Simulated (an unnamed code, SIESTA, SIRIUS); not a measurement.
## CaHBr: programs and potentials compared

```
CELL_PARAMETERS angstrom
3.85800 0.00000 0.00000
0.00000 3.85800 0.00000
0.00000 0.00000 7.91100
ATOMIC_POSITIONS crystal
Br 0.50000 0.00000 0.33000
Br 0.00000 0.50000 0.67000
Ca 0.50000 0.00000 0.86000
Ca 0.00000 0.50000 0.14000
H 0.50000 0.50000 0.00000
H 0.00000 0.00000 0.00000
```

Alike in all runs: task band structure; functional LDA; k mesh 7 × 7 × 4; occupations fermi-dirac, width 0.05 eV; no spin polarisation; no spin-orbit coupling. LDA stands for any of its common fits. Pressure is positive in compression and, in plane waves, holds the error of the finite cutoff. Gaps are the smaller of the mesh's and the band path's.

```json
{"program and potentials": "SIESTA, files PseudoDojo sr-lda-0.4.1-standard, DZP (energy shift 0.003 Ry; two zetas on semicore shells; d shell added on Ca)", "plane-wave cutoff (eV)": "-", "notes": "atomic basis", "band gap (eV)": "3.44", "pressure (GPa)": "-2.84", "largest force (eV/Å)": "1.103"}
{"program and potentials": "SIRIUS, all-electron FP-LAPW, apw+lo standard", "plane-wave cutoff (eV)": "-", "notes": "-", "band gap (eV)": "3.44", "pressure (GPa)": "-", "largest force (eV/Å)": "1.117"}
{"program and potentials": "unnamed code, all-electron LAPW, scalar-relativistic", "plane-wave cutoff (eV)": "-", "notes": "-", "band gap (eV)": "3.44", "pressure (GPa)": "-2.61", "largest force (eV/Å)": "1.115"}
```

Force on atom 3 (Ca), eV/Å:

```
                                                                                                        program and potentials      x      y       z
SIESTA, files PseudoDojo sr-lda-0.4.1-standard, DZP (energy shift 0.003 Ry; two zetas on semicore shells; d shell added on Ca)  0.000  0.000  -1.103
                                                                                 SIRIUS, all-electron FP-LAPW, apw+lo standard  0.000  0.000  -1.117
                                                                               unnamed, all-electron LAPW, scalar-relativistic  0.000  0.000  -1.115
```

All agree on the band gap. The pressure spans -2.84 (SIESTA, files PseudoDojo sr-lda-0.4.1-standard, DZP (energy shift 0.003 Ry; two zetas on semicore shells; d shell added on Ca)) to -2.61 GPa (unnamed code, all-electron LAPW, scalar-relativistic), with all-electron results at -2.61. The atoms of the given cell lie far from their minimum at this level. Spin-orbit coupling, left out here, moves the band edges of heavy atoms. The paths' points differ, which is worth about 0.01 eV. Rows in atomic bases carry the error of their basis and grid, which can be large.

Differences between rows come from potentials, basis sets and numerical settings, since the functional is the same but for its coding. Runs on potential files found faulty are left out.

Wall time with 6 atoms in the input: LDA band structure in the unnamed code, 7.7 s on 4 threads of Intel Xeon 6975P-C (Granite Rapids). The times give a sense of scale. The hosts were shared, so the times are rough. The unnamed code was a development build.
